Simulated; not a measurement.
Crystal: MgS (Niningerite).

```
S Mg
1.0
     0.00000    2.60165    2.60165
     2.60165    0.00000    2.60165
     2.60165    2.60165    0.00000
S Mg
1 1
Direct
  0.50000 0.50000 0.50000
  0.00000 0.00000 0.00000
```

Base run:

| Property | Result |
| --- | --- |
| Program | unnamed code |
| Functional | r2SCAN |
| Potentials or basis | all-electron LAPW, scalar-relativistic |
| Cutoff | 184 eV |
| Density cutoff | 735 eV |
| Basis error allowed | 0.001 eV/atom |
| k mesh | 9 × 9 × 9 |
| Occupations | fermi-dirac, width 0.05 eV |
| Spin | no spin polarisation |

Its results: band gap on the k mesh 3.59 eV, indirect (least direct gap 4.64 eV); pressure 0.0 GPa.

Task: The run is repeated on the same cell with these changes: functional from r2SCAN to PBEsol. What comes out?

Result: Band gap on the k mesh 2.83 eV, indirect (least direct gap 3.59 eV); pressure -1.0 GPa.

r2SCAN gives the wider gap, since meta-GGAs in the generalised Kohn-Sham scheme recover part of the derivative discontinuity.

Caveats: the mesh misses the band edges, which the band path finds closer together (some runs); an odd mesh through Γ misses points on the zone boundary, where band edges often lie (some runs).

Not every run made on this cell is shown here.

Wall-clock times with 2 atoms in the input: PBEsol single point, 5 s on one thread of Intel Xeon Platinum 8375C (Ice Lake); r2SCAN band structure, 5.3 s on one thread of AMD EPYC 7R43 (Zen 3). This isn't a like-for-like benchmark. The hosts were shared with other jobs. The program was a development build.
